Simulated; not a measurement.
# TiSi: single point with PBE

TiSi:

```xyz
2
Lattice="3.8299 0.0000 0.0000 -0.0009 2.7656 0.0000 -0.0687 0.4285 2.7727" Properties=species:S:1:pos:R:3 pbc="T T T"
Ti   -0.0031    0.1432    0.1243
Si    1.8762    1.7780    1.5435
```

The cell comes from a database or a generator and needn't be the stable form of this composition.

The cell isn't the ideal one: cell strained at random at fixed volume.

```json
{
  "Program": "unnamed code",
  "Task": "single point",
  "Functional": "PBE",
  "Potentials or basis": "all-electron LAPW, scalar-relativistic",
  "Cutoff": "215 eV (chosen from the basis error)",
  "Basis error allowed": "0.003 eV/atom",
  "k mesh": "5 × 7 × 7",
  "Occupations": "fermi-dirac, width 0.03 eV",
  "Spin": "no spin polarisation"
}
```

```
Pressure               : -0.6 GPa
Largest force          : 0.058 eV/Å
Band gap on the k mesh : none (metal or under the smearing width)
```

Forces in eV/Å, atoms in the order of the input:
```
Ti   0.009  0.043  0.038
Si  -0.009 -0.043 -0.038
```

Stress tensor (GPa, compression positive):
```
-0.94 -1.30  2.25
-1.30  0.16 -1.60
 2.25 -1.60 -0.88
```

Levels at points of the mesh, in eV from the Fermi level:
| k point | band 10 | band 11 | band 12 | band 13 | band 14 | band 15 |
| --- | --- | --- | --- | --- | --- | --- |
| (0.00, 0.00, 0.00) | -2.43 | -1.80 | -1.14 | 1.66 | 2.33 | 2.92 |

It took 25 s on 1 thread of Intel(R) Xeon(R) Processor @ 2.70GHz, with other jobs on the host, peak memory 0.33 GiB.

Caveat: the k mesh is thin for a metal, which can move the energy by tens of meV per atom.
